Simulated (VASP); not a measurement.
System: ErSF, a cell derived from the structure in space group 129 by a strain and random displacements, 6 atoms in the cell.

Method: PBE, plane waves, standard recommended PAW potentials, 4f in the valence (VASP).

Cutoff 1000 eV; orbitals from an earlier step on the same cell; potentials F S Er; PREC = Normal; k-mesh 3×3×2 Γ-centred; Fermi–Dirac smearing of 0.15 eV; no spin polarisation; no spin–orbit coupling.

```
F S Er
1.0
     3.60856   -0.01778   -0.06969
    -0.01778    3.67007   -0.03748
    -0.12675   -0.06816    6.52622
F S Er
2 2 2
Direct
  0.94804 0.60706 0.83832
  0.41035 0.09290 0.81621
  0.42852 0.59039 0.47190
  0.93703 0.08789 0.17338
  0.42525 0.57738 0.05416
  0.93761 0.08098 0.59482
```

Question: Would the cell expand or shrink if it were free to relax?

Answer: The pressure is 18.46 GPa, so at these settings the cell is compressed and would expand.

Question: Which atom feels the largest force? Give all forces.

Answer: F1, 1.389 eV/Å.

```csv
atom,Fx (eV/Å),Fy (eV/Å),Fz (eV/Å)
F1,-1.011,-0.425,-0.853
F2,1.041,0.044,0.451
S3,0.066,-0.348,-0.520
S4,-0.177,-0.051,0.872
Er5,0.725,0.350,0.224
Er6,-0.644,0.431,-0.174
```

VASP prints the stress at a fixed plane-wave basis, so it holds the Pulay stress of this cutoff.

The k-mesh is coarse, so these values belong to this mesh and can lie far from the converged ones. The open f shell is treated without spin here, so this is a model state and not the ground state.
